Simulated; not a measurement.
Predict the output of the script below (unnamed code's Python interface).

`edit_rb3bi.py`
```python
'''Editing single keys of the input for Rb3Bi.'''

import warnings

import dft as az

warnings.simplefilter('ignore', az.DeckWarning)

lattice = az.Lattice.of(
    [6.48213781, 0.0, 0.0],
    [-3.2410689, 5.61369601, 0.0],
    [0.0, 0.0, 11.47857858],
)
sites = [
    ('Rb', [1 / 3, 2 / 3, 0.91841525]),
    ('Rb', [2 / 3, 1 / 3, 0.41841525]),
    ('Rb', [0.0, 0.0, 0.25]),
    ('Rb', [2 / 3, 1 / 3, 0.08158475]),
    ('Rb', [0.0, 0.0, 0.75]),
    ('Rb', [1 / 3, 2 / 3, 0.58158475]),
    ('Bi', [2 / 3, 1 / 3, 0.75]),
    ('Bi', [1 / 3, 2 / 3, 0.25]),
]
crystal = az.Crystal(lattice=lattice)
for symbol, position in sites:
    crystal = crystal.atom(symbol, position)

model = crystal.calculation()
model = model.functional(az.Functional.PBESOL, dispersion='d3bjatm')
model = model.pseudopotentials('paw').kpoints(4, 4, 2)
model = model.occupations(az.OccupationsMethod.FERMI_DIRAC, width=0.1)
model = model.band_table()
typed = model.input()
rows = []
for value in [1, 2, 3]:
    edited = typed.set(az.key.basis.xc_grid, value)
    report = az.Session.from_dict(edited).plan().execute().report
    rows.append((value, report['free_energy_ev'], report['n_iterations'], len(report['eigenvalues_ev'][0]) if 'eigenvalues_ev' in report else 0))
for row in rows:
    print('; '.join(f'{name} = {round(v, 4) if isinstance(v, float) else v}' for name, v in zip(['xc grid', 'F eV', 'iterations', 'bands listed'], row)))
```

```console
$ python edit_rb3bi.py
xc grid = 1; F eV = -43790.5264; iterations = 6; bands listed = 51
xc grid = 2; F eV = -43790.5264; iterations = 6; bands listed = 51
xc grid = 3; F eV = -43790.5264; iterations = 6; bands listed = 51
```

Absolute energies stand on the zero of these potentials, so only differences at equal settings mean something. A total without «per atom» is that of the whole cell that was run. Dispersion corrections can be off by several per cent in the lattices of metals, and by several GPa in the pressure at a fixed cell. For a metal this k-point mesh is coarse: on a finer one energies can move by several to tens of meV an atom and pressures by half a GPa or more, differences at one mesh by less. Spin-orbit coupling, which matters for elements this heavy, is left out. This cell is a computed structure, which may not be the phase found in nature. Finished in 29 s on 1 thread of Arm Neoverse V1, with other jobs on the host, peak memory 0.75 GiB.
